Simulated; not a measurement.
LuNiC2: the effect of functional

Crystal: LuNiC2.

```
Lu Ni C
1.0
     3.44770    0.00000    0.00000
     0.00000    2.22836    2.95700
     0.00000   -2.22836    2.95700
Lu Ni C
1 1 2
Direct
  0.00000 0.99823 0.99823
  0.50000 0.38891 0.38891
  0.50000 0.54479 0.85307
  0.50000 0.85307 0.54479
```

The cell is a database's computed one.

Alike in all runs:

```yaml
Program: an electronic-structure code
Task: band structure
Potentials_or_basis: built-in PAW
k_mesh: 6 × 6 × 6
Occupations: fermi-dirac, width 0.05 eV
Spin: collinear spin, ferromagnetic start
Starting_moments: "[0.0, 1.0, 0.0, 0.0] μB"
```

```csv
functional,cutoff,pressure (GPa),largest force (eV/Å)
LDA,420 eV (not typed: the program's choice for these potentials),-8.1,0.11
PBEsol,420 eV (not typed: the program's choice for these potentials),?,?
RPBE,420 eV (not typed: the program's choice for these potentials),8.7,0.14
revPBE,420 eV (not typed: the program's choice for these potentials),7.5,0.12
BLYP,420 eV (not typed: the program's choice for these potentials),11.0,0.28
r2SCAN,500 eV (not typed: the program's choice for these potentials),0.7,0.12
```

Problem. What does the run with functional PBEsol give?

Solution. Pressure -2.4 GPa; largest force 0.14 eV/Å.

Caveats: the PAW data sets come from PBE, with cores solved anew for the run's functional, which leaves a small shift of forces and pressure; the starting moments weren't kept; the magnetic or orbital state may not be the lowest (some runs).

Runs at the PBE level aren't shown here.

Wall time of the runs with 4 atoms in the input: RPBE band structure, 30 s; PBEsol band structure, 31 s; BLYP band structure, 31 s; LDA band structure, 39 s; revPBE band structure, 40 s; r2SCAN band structure, 85 s. They ran on 2 threads of Arm Neoverse V2. Launch command: `dft run input.yaml --threads 2 --pin off --max-ram 5632MiB --backend cpu --events-out ev --progress --plain --runs-dir out`. This isn't a like-for-like benchmark. The hosts were shared, and the program was a development build.
